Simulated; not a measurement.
ZrSnTe: equation of state with PBEsol

ZrSnTe:

```
CELL_PARAMETERS angstrom
4.09708 0.00000 0.00000
0.00000 4.09708 0.00000
0.00000 0.00000 8.78584
ATOMIC_POSITIONS crystal
Te 0.00000 0.50000 0.38059
Te 0.50000 0.00000 0.61941
Sn 0.50000 0.50000 0.00000
Sn 0.00000 0.00000 0.00000
Zr 0.00000 0.50000 0.73643
Zr 0.50000 0.00000 0.26357
```

The cell comes from a database or a generator and needn't be the stable form of this composition.

```
Program             : unnamed code
Task                : equation of state
Functional          : PBEsol
Potentials or basis : built-in PAW
Cutoff              : 420 eV
Density cutoff      : 1680 eV
k mesh              : 7 × 7 × 3
Occupations         : fermi-dirac, width 0.05 eV
Spin                : no spin polarisation
```

| Quantity | Value |
| --- | --- |
| Equilibrium volume | 23.67 Å³/atom |
| Bulk modulus at fixed shape and positions | 94 GPa |
| Pressure derivative of the bulk modulus | 4.6 |

Energy against volume, from the lowest point:
| volume (Å³/atom) | energy (meV/atom) |
| --- | --- |
| 23.105 | 4.01 |
| 23.597 | 0.00 |
| 24.088 | 2.06 |
| 24.580 | 9.54 |
| 25.072 | 21.83 |
| 25.563 | 38.42 |
| 26.055 | 58.83 |

All runs of the series together: 47 s on 2 threads of Arm Neoverse V1, on a shared host.

Caveat: the cell was scaled at fixed shape and fractional positions, which overstates the stiffness of a crystal with free parameters, most of all of layers and chains. Spin-orbit coupling is left out, which matters for the levels of Te.
